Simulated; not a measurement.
## NaTl: computed properties

These are results of DFT PBE, scalar-relativistic, plane waves, PAW, not measurements.

Settings: cutoff 420 eV, Γ-centred mesh 10×10×10 on the computed 4-atom cell, Gaussian smearing of 0.10 eV; no spin polarisation.

The structure is relaxed at this level of theory with its symmetry kept. Whether it is the stable form of this composition wasn't checked.

```yaml
crystal:
  lattice:
    - [0.00000, 3.83914, 3.83914]
    - [3.83914, 0.00000, 3.83914]
    - [3.83914, 3.83914, 0.00000]
  atoms:
    - { symbol: Na, position: [0.75000, 0.75000, 0.75000] }
    - { symbol: Na, position: [0.50000, 0.50000, 0.50000] }
    - { symbol: Tl, position: [0.00000, 0.00000, 0.00000] }
    - { symbol: Tl, position: [0.25000, 0.25000, 0.25000] }
```

Formation energy from the elements' standard states (uncorrected)?

-0.119 eV/atom.

Density of states at the Fermi level?

1.48 states/eV per cell.

Löwdin character within 0.5 eV of the Fermi level?

Tl 6p 72 %, Tl 6s 12 %, Na 3s 12 %.

Bader charges (e)?

Na (2 in the cell) 0.73, Tl (2 in the cell) -0.73.

Spin-orbit coupling is left out, which matters for the bands of heavy elements.

Cost: 1 run of about 0.68 core-minutes, on Arm Neoverse V2 (shared hosts).